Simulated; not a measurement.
Input of a run:

File input.yaml:

```yaml
crystal:
  lattice:
    - [0.0, 2.8699375197, 2.8699375197]
    - [2.8699375197, 0.0, 2.8699375197]
    - [2.8699375197, 2.8699375197, 0.0]
  atoms:
    - { symbol: Gd, position: [0.0, 0.0, 0.0], spin: 8.5 }
    - { symbol: P, position: [0.5, 0.5, 0.5] }
hamiltonian:
  xc: pbesol
  pseudopotentials: { kind: paw }
magnetization:
  spin_polarized: true
kpoints:
  mp_grid: { grid: [8, 8, 8] }
scf:
  occupations: { method: fermi_dirac, width: 0.05 }
output:
  forces: true
  stress: true
  eigenvalues: true
```

Potentials or basis: built-in PAW.

Run with:

```console
$ dft run input.yaml --threads 2 --pin off --max-ram 5632MiB --backend cpu --events-out ev --progress --plain --runs-dir out
```

Question: Estimate the band gap on the k mesh.

Answer: None (metal or under the smearing width).

Question: What does it give for the absolute moment?

Answer: 7.13 μB per cell.

Question: What does it give for the net moment?

Answer: 6.98 μB per cell.

Question: Estimate the pressure.

Answer: -3.6 GPa.

Caveat: spin-orbit coupling is left out, which moves the levels of the heavy elements; a cell with one magnetic atom can't hold antiferromagnetic order, which such compounds often take; without U or exact exchange the f levels are misplaced, which can shift volumes; the PAW data sets come from PBE, with cores solved anew for the run's functional, which leaves a small shift of forces and pressure. The state reached can hang on the start; a lower one may exist.

Cost: the PBEsol single point behind this (2 atoms in its input) took 2.5 s of wall time on 2 threads of Arm Neoverse V2, with a peak memory of 0.37 GiB. The host was shared with other jobs. The program was a development build.
